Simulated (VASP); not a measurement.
# TaSe2 (P-3m1) in VASP: further runs, part 2 of 2

VASP 6.6.1.

## 3. Electric field gradients, r2SCAN

POSCAR reads:

```
TaSe2
1.0
    3.5098476785      0.0000000000      0.0000000000
   -1.7549238393      3.0396172530      0.0000000000
    0.0000000000      0.0000000000      6.5995988500
Ta Se
1 2
Direct
    0.0000000000      0.0000000000      0.0000000000
    0.6666666667      0.3333333333      0.7533927300
    0.3333333333      0.6666666667      0.2466072700
```

INCAR.step1 reads:

```
PREC = Accurate
ENCUT = 520
ISMEAR = -1
SIGMA = 0.05
LREAL = False
LASPH = True
NELM = 100
NBANDS = 18
GGA = PE
ALGO = Normal
EDIFF = 1E-4
LWAVE = True
LCHARG = False
```

INCAR.step2 reads:

```
PREC = Accurate
ENCUT = 520
EDIFF = 1E-8
ISMEAR = -1
SIGMA = 0.05
LREAL = False
LASPH = True
NELM = 100
ALGO = Normal
ISIF = 2
LWAVE = False
LCHARG = False
METAGGA = R2SCAN
LMIXTAU = True
LEFG = True
NBANDS = 18
ISTART = 1
```

KPOINTS reads:

```
regular mesh
0
Gamma
  11 11 5
```

Potentials or basis: VASP PAW PBE potentials, release 64 (Ta_pv, Se).

Run with:

```
cat potpaw_PBE.64/Ta_pv/POTCAR potpaw_PBE.64/Se/POTCAR > POTCAR
cp INCAR.step1 INCAR
mpirun -np 1 vasp_std > vasp.out
cp INCAR.step2 INCAR
mpirun -np 1 vasp_std > vasp.out
```

OUTCAR:

```text
PREC = Accurate
   ENCUT = 520
   EDIFF = 1E-8
   ISMEAR = -1
   LREAL = False
   LASPH = True
   NELM = 100
   ISIF = 2
   METAGGA = R2SCAN
   ISTART = 1

 ion  position               nearest neighbor table
   1  0.000  0.000  0.000-   2 2.60   3 2.60   2 2.60   3 2.60   2 2.60   3 2.60
   2  0.667  0.333  0.753-   1 2.60   1 2.60   1 2.60
   3  0.333  0.667  0.247-   1 2.60   1 2.60   1 2.60

  LATTYP: Found a hexagonal cell.
 ALAT       =     3.5098476785
 C/A-ratio  =     1.8803091913

  Lattice vectors:

 A1 = (   3.5098476785,   0.0000000000,   0.0000000000)
 A2 = (  -1.7549238393,   3.0396172530,   0.0000000000)
 A3 = (   0.0000000000,   0.0000000000,   6.5995988500)

Analysis of symmetry for initial positions (statically):
=====================================================================
 Subroutine PRICEL returns:
 Original cell was already a primitive cell.

 Routine SETGRP: Setting up the symmetry group for a
 hexagonal supercell.

 Subroutine GETGRP returns: Found 12 space group operations
 (whereof 12 operations were pure point group operations)
 out of a pool of 24 trial point group operations.

The static configuration has the point symmetry D_3d.

Analysis of symmetry for dynamics (positions and initial velocities):
=====================================================================
 Subroutine PRICEL returns:
 Original cell was already a primitive cell.

 Routine SETGRP: Setting up the symmetry group for a
 hexagonal supercell.

[... 168 lines left out ...]
      5      -9.9341      2.00000
      6      -2.6437      2.00000
[... 481 lines left out ...]
      5      -9.7054      2.00000
      6      -1.8607      2.00000
[... 10 lines left out ...]
     17       9.8075      0.00000
     18      10.5964      0.00000

 [... further k-points ...]

------------------------ aborting loop because EDIFF is reached ----------------------------------------

  FORCE on cell =-STRESS in cart. coord.  units (eV):
  Direction    XX          YY          ZZ          XY          YZ          ZX
  --------------------------------------------------------------------------------------
  -------------------------------------------------------------------------------------
  Total        0.0239730      0.0239730      0.0134670     -0.0000000      0.0000000      0.0000000
  in kB        0.5455164      0.5455164      0.3064469     -0.0000000      0.0000000      0.0000000
  external PRESSURE =       0.4658266 kB  Pullay stress =       0.0000000 kB

 VOLUME and BASIS-vectors are now :
 -----------------------------------------------------------------------------
  energy-cutoff  :      520.00
  volume of cell :       70.41
      direct lattice vectors                 reciprocal lattice vectors
     3.509847678  0.000000000  0.000000000     0.284912649  0.164494395  0.000000000
    -1.754923839  3.039617253  0.000000000     0.000000000  0.328988789  0.000000000
     0.000000000  0.000000000  6.599598850     0.000000000  0.000000000  0.151524361

 POSITION                                       TOTAL-FORCE (eV/Angst)
 -----------------------------------------------------------------------------------
      0.00000      0.00000      0.00000        -0.000000      0.000000      0.000000
      1.75492      1.01321      4.97209         0.000000     -0.000000     -0.013734
     -0.00000      2.02641      1.62751        -0.000000      0.000000      0.013734
 -----------------------------------------------------------------------------------
    total drift:                               -0.000000      0.000000      0.000000

  FREE ENERGIE OF THE ION-ELECTRON SYSTEM (eV)
  ---------------------------------------------------
  free  energy   TOTEN  =       -79.9236477730 eV

  energy  without entropy=      -79.9127221849  energy(sigma->0) =      -79.91818498

 Electric field gradients (V/A^2)
---------------------------------------------------------------------
 ion       V_xx      V_yy      V_zz      V_xy      V_xz      V_yz
---------------------------------------------------------------------
   1      67.434    67.434  -134.868    -0.000     0.000    -0.000
   2      12.048    12.048   -24.096     0.000    -0.000     0.000
   3      12.048    12.048   -24.096     0.000    -0.000     0.000
---------------------------------------------------------------------

 Electric field gradients after diagonalization (V/A^2)
 (convention: |V_zz| > |V_xx| > |V_yy|)
----------------------------------------------------------------------
 ion       V_xx      V_yy      V_zz     asymmetry (V_yy - V_xx)/ V_zz
----------------------------------------------------------------------
   1      67.435    67.434  -134.868       0.000
   2      12.048    12.048   -24.096       0.000
   3      12.048    12.048   -24.096       0.000
----------------------------------------------------------------------

           NMR quadrupolar parameters

 Cq : quadrupolar parameter    Cq=e*Q*V_zz/h
 eta: asymmetry parameters     (V_yy - V_xx)/ V_zz
 Q  : nuclear electric quadrupole moment in mb (millibarn)
----------------------------------------------------------------------
 ion       Cq(MHz)       eta       Q (mb)
----------------------------------------------------------------------
   1      -0.326       0.000       1.000
   2      -0.058       0.000       1.000
   3      -0.058       0.000       1.000
----------------------------------------------------------------------
```

OUTCAR.step1:

```text
PREC = Accurate
   ENCUT = 520
   ISMEAR = -1
   LREAL = False
   LASPH = True
   NELM = 100
[... 729 lines left out ...]
      0.00000      0.00000      0.00000        -0.000000      0.000000      0.000000
      1.75492      1.01321      4.97209        -0.000000      0.000000     -0.304008
     -0.00000      2.02641      1.62751         0.000000     -0.000000      0.304008
 -----------------------------------------------------------------------------------
    total drift:                               -0.000000      0.000000      0.000000

  FREE ENERGIE OF THE ION-ELECTRON SYSTEM (eV)
  ---------------------------------------------------
  free  energy   TOTEN  =       -21.1950149834 eV

  energy  without entropy=      -21.1834674500  energy(sigma->0) =      -21.18924122
```

OSZICAR.step1:

```text
N       E                     dE             d eps       ncg     rms          rms(c)
DAV:   1     0.144939609469E+03    0.14494E+03   -0.11058E+04  2448   0.111E+03
DAV:   2    -0.156294618288E+02   -0.16057E+03   -0.15741E+03  3190   0.268E+02
DAV:   3    -0.223464676169E+02   -0.67170E+01   -0.66815E+01  3192   0.520E+01
DAV:   4    -0.224137941182E+02   -0.67327E-01   -0.67245E-01  3102   0.558E+00
DAV:   5    -0.224143820994E+02   -0.58798E-03   -0.58784E-03  3080   0.532E-01    0.147E+01
DAV:   6    -0.213323128262E+02    0.10821E+01   -0.53463E+00  2636   0.130E+01    0.663E+00
DAV:   7    -0.212190421259E+02    0.11327E+00   -0.76474E-01  2558   0.442E+00    0.351E+00
DAV:   8    -0.211951103704E+02    0.23932E-01   -0.14124E-01  2880   0.236E+00    0.407E-01
DAV:   9    -0.211947891551E+02    0.32122E-03   -0.72070E-03  2846   0.619E-01    0.194E-01
DAV:  10    -0.211949890742E+02   -0.19992E-03   -0.84264E-04  3110   0.184E-01    0.715E-02
DAV:  11    -0.211950149834E+02   -0.25909E-04   -0.83672E-05  1410   0.502E-02
   1 F= -.21195015E+02 E0= -.21189241E+02  d E =-.115475E-01
```

Run time: 3.4 min. Hardware: 1 thread of Intel Xeon 6975P-C (Granite Rapids), shared host; peak memory 0.25 GiB.

Results:

```yaml
Free_energy: -79.9236 eV
Pressure: 0.0 GPa
Largest_force: 0.014 eV/Å
Band_gap_on_the_k_mesh: none (metal or under the smearing width)
```

Forces on the atoms (eV/Å):
```
Ta   0.000  0.000  0.000
Se   0.000  0.000 -0.014
Se   0.000  0.000  0.014
```

Levels at points of the mesh, in eV from the Fermi level:
| k point | band 8 | band 9 | band 10 | band 11 | band 12 | band 13 | band 14 | band 15 | band 16 | band 17 |
| --- | --- | --- | --- | --- | --- | --- | --- | --- | --- | --- |
| (0.00, 0.00, 0.00) | -3.56 | -1.58 | -0.35 | -0.35 | -0.02 | 0.11 | 0.11 | 3.92 | 3.92 | 4.79 |

Electric field gradients, principal values (V/Å²):
```
atom     Vxx     Vyy       Vzz
1 Ta  67.434  67.435  -134.868
2 Se  12.048  12.048   -24.096
3 Se  12.048  12.048   -24.096
```

Caveat: the PAW data sets were made with another functional, which shifts forces and pressure a little. The run has no spin-orbit coupling, so splittings on Ta are missing.
